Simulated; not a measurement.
# CsH (Fm-3m): notebook

Runs on CsH. Level: LDA. Tasks: single point, equation of state.

All numbers are computed with an electronic-structure code; they aren't measurements. Logs are shortened: lines on timing, memory, paths and dates and some standing lists are left out, and cuts for length are marked.

## 1. Starting point

Symmetry: Fm-3m, No. 225, cubic system. Conventional cell: a = 6.376 Å, b = 6.376 Å, c = 6.376 Å, α = 90.00°, β = 90.00°, γ = 90.00°. Cs (site symmetry m-3m) is surrounded by 6 H at 3.19 Å. H (site symmetry m-3m) is surrounded by 6 Cs at 3.19 Å.

## 2. Single point, LDA, 30.46 Å³/atom (volume scaled by 0.94)

input.yaml reads:

```yaml
crystal:
  lattice:
    - [0.0, 3.1229205146, 3.1229205146]
    - [3.1229205146, 0.0, 3.1229205146]
    - [3.1229205146, 3.1229205146, 0.0]
  atoms:
    - { symbol: Cs, position: [0.0, 0.0, 0.0] }
    - { symbol: H, position: [0.5, 0.5, 0.5] }
kpoints:
  mp_grid: { grid: [7, 7, 7] }
scf:
  occupations: { method: fermi_dirac, width: 0.05 }
hamiltonian:
  xc: lda
  pseudopotentials: { kind: all_electron, lapw: { basis_error: 0.001 } }
output:
  forces: true
  stress: true
  eigenvalues: true
```

Potentials or basis: all-electron LAPW, scalar-relativistic.

On the command line:

```sh
> dft run input.yaml --threads 1 --pin off --max-ram 3072MiB --backend cpu --events-out ev --progress --plain --runs-dir out
```

The program printed:

```text
Warning: RAYON_NUM_THREADS=1 ignored (pool sized by the plan → 1); use --threads N
LAPW: plane waves up to 5.181 Å⁻¹, error target 1.0e-3 eV per atom; small_component_spin mean_spin; H in spheres of 1.238 Å, 1 of its electrons in bands, Dirac shells []; Cs in spheres of 1.885 Å, 25 of its electrons in bands, Dirac shells [] (how accurate: hamiltonian.pseudopotentials.lapw.basis_error, Limitations)
Engine: dft, x86_64-unknown-linux-gnu
Pseudopotentials: kind: all_electron
Pseudopotential: Cs, LAPW, valence charge 25, lapw/all_electron/scalar/gaussian/Cs, Koelling and Harmon's equation, gaussian nucleus
Pseudopotential: H, LAPW, valence charge 1, lapw/all_electron/scalar/gaussian/H, Koelling and Harmon's equation, gaussian nucleus
Functional definition: SPW92
  exchange = slater_x
  correlation = pw_c
Crystal: 2 atoms, lattice volume = 60.913 Å³
Basis set: ecut = 102.27035295832765 eV, 137 PW (Γ), exchange–correlation at level 2
Bands: 17, of which v1, the nominal top of the filled ones, is band 13 counted from 1 (12 counted from 0)
Symmetry: 48 space group operations
Space group: Fm-3m (ITA 225), of the structure as read, at distance tolerance 3.9e-5 Å
k-points: 20 of 343
Non-local potential: Cs, projectors of the file, none
Non-local potential: H, projectors of the file, none
Initial density: superposition of atomic densities (chi_scale 0.1, normalization cell, long waves kept (reshape's long-wave potential 0.00 eV rms))
Initial wavefunctions: plane waves of lowest kinetic energy (no species holds an atomic orbital)
Functional: x = slater, c = lda
iter 1 solved again at ethr=4.06e-3 eV; its pass at ethr=1.00e-1 eV (dr2=1.06e0 eV) is discarded
SCF iter   1: F=—  HF=-211736.687500 eV  |F-HF|=—  |Δ(HF+E_count)|=         —  Δρ=2.72e-2  dr2=1.05e0  ethr=4.06e-3  ⟨swp⟩=2.1  Hψ=2154  notcnv=0
preconditioner: auto → none  [insulator: Δε(μ)=3.803 eV  Ē_g=11.269 eV  σ=0.050 eV  W_gap=1.00  n_scr=14 (ndim 8)  ℏωp=13.5 eV  f_vac=0.000  D(μ)=0.00/eV (n_scr^D=0)  ε∞_Penn≈2.4]
iter 2 solved again at ethr=1.89e-4 eV; its pass at ethr=4.06e-3 eV (dr2=4.92e-2 eV) is discarded
SCF iter   2: F=—  HF=-211735.889350 eV  |F-HF|=—  |Δ(HF+E_count)|=   7.98e-1  Δρ=5.76e-3  dr2=4.92e-2  ethr=1.89e-4  ⟨swp⟩=2.0  Hψ=1806  notcnv=0
SCF iter   3: F=—  HF=-211735.881927 eV  |F-HF|=—  |Δ(HF+E_count)|=         —  Δρ=1.62e-3  dr2=3.50e-3  ethr=1.89e-4  ⟨swp⟩=2.0  Hψ=1138  notcnv=0
the basis was enlarged: its passes take 842.1 KiB over the memory plan, 1 of 1 planned eigensolver slots
SCF iter   4: F=—  HF=-211735.883292 eV  |F-HF|=—  |Δ(HF+E_count)|=   1.36e-3  Δρ=3.45e-4  dr2=1.55e-4  ethr=1.35e-5  ⟨swp⟩=2.0  Hψ=1112  notcnv=0
SCF iter   5: F=—  HF=-211735.883316 eV  |F-HF|=—  |Δ(HF+E_count)|=   2.43e-5  Δρ=3.01e-5  dr2=1.21e-6  ethr=5.96e-7  ⟨swp⟩=2.2  Hψ=1105  notcnv=0
SCF iter   6: F=-211735.883317 eV  HF=-211735.883317 eV  |F-HF|=2.97e-9  |Δ(HF+E_count)|=   4.75e-7  Δρ=3.77e-6  dr2=1.54e-8  ethr=4.66e-9  ⟨swp⟩=3.0  Hψ=1120  notcnv=0
SCF 1 converged in 6 iterations: F = -211735.883317 eV  dr2 = 1.54e-8
SCF converged after 6 iterations
Free energy (F): -211735.883317 eV
Harris-Foulkes:  -211735.883317 eV  (|F-HF|=2.97e-9)
Internal energy: -211735.883317 eV  (E = F + TS)
E sigma→0 (E₀):  -211735.883317 eV
Fermi energy:    6.612382 eV
--- Per-component energies (eV) ---
  E_band       = -1563.619445
  E_kinetic    = 225031.336772
  E_xc         = -5082.773131
  E_electrostatic = -431684.446958  (all electrons and nuclei)
  E_smearing   = -0.000000  (= −TS)
  E_closure    = 0.000000  (closes the sum)
  E_atoms      = -211730.969505  (free atoms, spherical and without spin; not in F)
  Σ components = -211735.883317   (vs F -211735.883317, Δ=0.00e0)
  Basis errors (estimates in eV, not in F): energy 3.0e-4 per atom: plane waves 2.7e-4 (1.4e-4 summed), levels above the bands 4.9e-49, relativity 1.4e-9, radial functions 2.7e-5, core shells 7.7e-7; eigenvalues (radial functions only) 9.8e-5; not estimated: angular momenta, meshes, grids; target (lapw.basis_error) 1.0e-3; muffin-tin radii H 1.238 Å, Cs 1.885 Å
--- Forces (eV/Å), atoms counted from 1 ---
  atom   1  Cs     0.00000000    -0.00000000     0.00000000
  atom   2  H      0.00000000     0.00000000     0.00000000
  max |Σ_I F_I| component: 3.62e-31 eV/Å
--- Stress (GPa, compression-positive) ---
       -0.756689      -0.000000       0.000000
       -0.000000      -0.756689       0.000000
        0.000000       0.000000      -0.756689
  P = ⅓ Tr σ = -0.7567 GPa (-7.567 kbar)
--- Band table (eV; the first three rows and the last of 20) ---
  k-point 0: bands = ["-149.2192", "-149.2192", "-149.2192", "-63.0774", "-63.0774", "-63.0774", "-63.0728", "-63.0728", "-15.8863", "-2.1989", "-2.1989", "-2.1989", "3.6556", "10.6549", "10.6549", "10.6549", "11.5378"]
  k-point 1: bands = ["-149.2192", "-149.2192", "-149.2192", "-63.0774", "-63.0774", "-63.0774", "-63.0728", "-63.0728", "-15.8675", "-2.4265", "-2.2209", "-2.2209", "4.0132", "9.9582", "10.7934", "10.7934", "11.2458"]
  k-point 2: bands = ["-149.2192", "-149.2192", "-149.2192", "-63.0774", "-63.0774", "-63.0774", "-63.0728", "-63.0728", "-15.8248", "-2.8750", "-2.2694", "-2.2694", "4.8014", "8.6656", "10.5925", "10.5925", "11.4929"]
  k-point 19: bands = ["-149.2192", "-149.2192", "-149.2192", "-63.0774", "-63.0774", "-63.0774", "-63.0728", "-63.0728", "-15.7547", "-2.8586", "-2.8290", "-2.5171", "4.8263", "9.1117", "9.8665", "10.9604", "13.3206"]
```

Wall time 2.1 s (1 thread of AMD EPYC 7R43 (Zen 3), shared host); peak memory 0.25 GiB.

What came out:

* Free energy: -211735.8833 eV
* Pressure: -0.8 GPa
* Band gap on the k mesh: 2.17 eV, direct

Caveat: spin-orbit coupling is left out, which moves the levels of the heavy elements; an odd mesh through Γ misses points on the zone boundary, where band edges often lie.

## 3. Single point, LDA, 31.10 Å³/atom (volume scaled by 0.96)

input.yaml, as its differences from that of step 2:

```diff
@@ -2,5 +2,5 @@
   lattice:
-    - [0.0, 3.1229205146, 3.1229205146]
-    - [3.1229205146, 0.0, 3.1229205146]
-    - [3.1229205146, 3.1229205146, 0.0]
+    - [0.0, 3.1449136372, 3.1449136372]
+    - [3.1449136372, 0.0, 3.1449136372]
+    - [3.1449136372, 3.1449136372, 0.0]
   atoms:
```

Potentials or basis: all-electron LAPW, scalar-relativistic.

On the command line:

```sh
> dft run input.yaml --threads 1 --pin off --max-ram 3072MiB --backend cpu --events-out ev --progress --plain --runs-dir out
```

It took 2.1 s on 1 thread of AMD EPYC 7R43 (Zen 3), shared host; peak memory 0.25 GiB.

Results (log left out):

```
Free energy            : -211735.8764 eV
Pressure               : -0.9 GPa
Band gap on the k mesh : 2.19 eV, direct
```

Caveat: spin-orbit coupling is left out, which moves the levels of the heavy elements; an odd mesh through Γ misses points on the zone boundary, where band edges often lie.

## 4. Single point, LDA, 31.75 Å³/atom (volume scaled by 0.98)

input.yaml, as its differences from that of step 3:

```diff
@@ -2,5 +2,5 @@
   lattice:
-    - [0.0, 3.1449136372, 3.1449136372]
-    - [3.1449136372, 0.0, 3.1449136372]
-    - [3.1449136372, 3.1449136372, 0.0]
+    - [0.0, 3.1666033822, 3.1666033822]
+    - [3.1666033822, 0.0, 3.1666033822]
+    - [3.1666033822, 3.1666033822, 0.0]
   atoms:
```

On the command line:

```sh
> dft run input.yaml --threads 1 --pin off --max-ram 3072MiB --backend cpu --events-out ev --progress --plain --runs-dir out
```

It took 1.7 s on 1 thread of AMD EPYC 7R43 (Zen 3), shared host; peak memory 0.25 GiB.

Results (log left out):

* Free energy: -211735.8682 eV
* Pressure: -1.1 GPa
* Band gap on the k mesh: 2.21 eV, direct

Caveat: spin-orbit coupling is left out, which moves the levels of the heavy elements; an odd mesh through Γ misses points on the zone boundary, where band edges often lie.

## 5. Single point, LDA, 32.40 Å³/atom

input.yaml, as its differences from that of step 4:

```diff
@@ -2,5 +2,5 @@
   lattice:
-    - [0.0, 3.1666033822, 3.1666033822]
-    - [3.1666033822, 0.0, 3.1666033822]
-    - [3.1666033822, 3.1666033822, 0.0]
+    - [0.0, 3.188, 3.188]
+    - [3.188, 0.0, 3.188]
+    - [3.188, 3.188, 0.0]
   atoms:
```

On the command line:

```sh
> dft run input.yaml --threads 1 --pin off --max-ram 3072MiB --backend cpu --events-out ev --progress --plain --runs-dir out
```

Run time: 1.6 s. Hardware: 1 thread of AMD EPYC 7R43 (Zen 3), shared host; peak memory 0.25 GiB.

It converged, with:

```yaml
Free_energy: -211735.8586 eV
Pressure: -1.3 GPa
Band_gap_on_the_k_mesh: 2.23 eV, direct
```

Caveat: spin-orbit coupling is left out, which moves the levels of the heavy elements; an odd mesh through Γ misses points on the zone boundary, where band edges often lie.

## 6. Single point, LDA, 33.05 Å³/atom (volume scaled by 1.02)

input.yaml, as its differences from that of step 5:

```diff
@@ -2,5 +2,5 @@
   lattice:
-    - [0.0, 3.188, 3.188]
-    - [3.188, 0.0, 3.188]
-    - [3.188, 3.188, 0.0]
+    - [0.0, 3.2091131981, 3.2091131981]
+    - [3.2091131981, 0.0, 3.2091131981]
+    - [3.2091131981, 3.2091131981, 0.0]
   atoms:
```

Potentials or basis: all-electron LAPW, scalar-relativistic.

On the command line:

```sh
> dft run input.yaml --threads 1 --pin off --max-ram 3072MiB --backend cpu --events-out ev --progress --plain --runs-dir out
```

Run time: 1.9 s. Hardware: 1 thread of AMD EPYC 7R43 (Zen 3), shared host; peak memory 0.25 GiB.

The run converged. Its results:

```yaml
Free_energy: -211735.8479 eV
Pressure: -1.4 GPa
Band_gap_on_the_k_mesh: 2.25 eV, direct
```

Caveat: spin-orbit coupling is left out, which moves the levels of the heavy elements; an odd mesh through Γ misses points on the zone boundary, where band edges often lie.

## 7. Single point, LDA, 33.70 Å³/atom (volume scaled by 1.04)

input.yaml, as its differences from that of step 6:

```diff
@@ -2,5 +2,5 @@
   lattice:
-    - [0.0, 3.2091131981, 3.2091131981]
-    - [3.2091131981, 0.0, 3.2091131981]
-    - [3.2091131981, 3.2091131981, 0.0]
+    - [0.0, 3.2299521794, 3.2299521794]
+    - [3.2299521794, 0.0, 3.2299521794]
+    - [3.2299521794, 3.2299521794, 0.0]
   atoms:
```

On the command line:

```sh
> dft run input.yaml --threads 1 --pin off --max-ram 3072MiB --backend cpu --events-out ev --progress --plain --runs-dir out
```

Run time: 2.3 s. Hardware: 1 thread of AMD EPYC 7R43 (Zen 3), shared host; peak memory 0.26 GiB.

Results (log left out):

| Property | Result |
| --- | --- |
| Free energy | -211735.8363 eV |
| Pressure | -1.5 GPa |
| Band gap on the k mesh | 2.27 eV, direct |

Caveat: spin-orbit coupling is left out, which moves the levels of the heavy elements; an odd mesh through Γ misses points on the zone boundary, where band edges often lie.

## 8. Single point, LDA, 34.34 Å³/atom (volume scaled by 1.06)

input.yaml, as its differences from that of step 7:

```diff
@@ -2,5 +2,5 @@
   lattice:
-    - [0.0, 3.2299521794, 3.2299521794]
-    - [3.2299521794, 0.0, 3.2299521794]
-    - [3.2299521794, 3.2299521794, 0.0]
+    - [0.0, 3.2505256779, 3.2505256779]
+    - [3.2505256779, 0.0, 3.2505256779]
+    - [3.2505256779, 3.2505256779, 0.0]
   atoms:
```

On the command line:

```sh
> dft run input.yaml --threads 1 --pin off --max-ram 3072MiB --backend cpu --events-out ev --progress --plain --runs-dir out
```

Wall time 1.9 s (1 thread of AMD EPYC 7R43 (Zen 3), shared host); peak memory 0.23 GiB.

The run converged. Its results:

| Quantity | Value |
| --- | --- |
| Free energy | -211735.8237 eV |
| Pressure | -1.6 GPa |
| Band gap on the k mesh | 2.29 eV, direct |

Caveat: spin-orbit coupling is left out, which moves the levels of the heavy elements; an odd mesh through Γ misses points on the zone boundary, where band edges often lie.

## 9. Equation of state, LDA

Potentials or basis: all-electron LAPW, scalar-relativistic.

This step only gathers the single runs of the series.

Results:

```
Equilibrium volume : 28.35 Å³/atom (rough: see the caveat)
Bulk modulus       : 12.1 GPa (rough)
```

Energy against volume, from the lowest point:
```
volume (Å³/atom)  energy (meV/atom)
          30.457               0.00
          31.105               3.44
          31.753               7.58
          32.401              12.35
          33.049              17.69
          33.697              23.53
          34.345              29.83
```

Caveat: the minimum lies near or beyond the end of the volumes run. The run has no spin-orbit coupling, so splittings on Cs are missing.
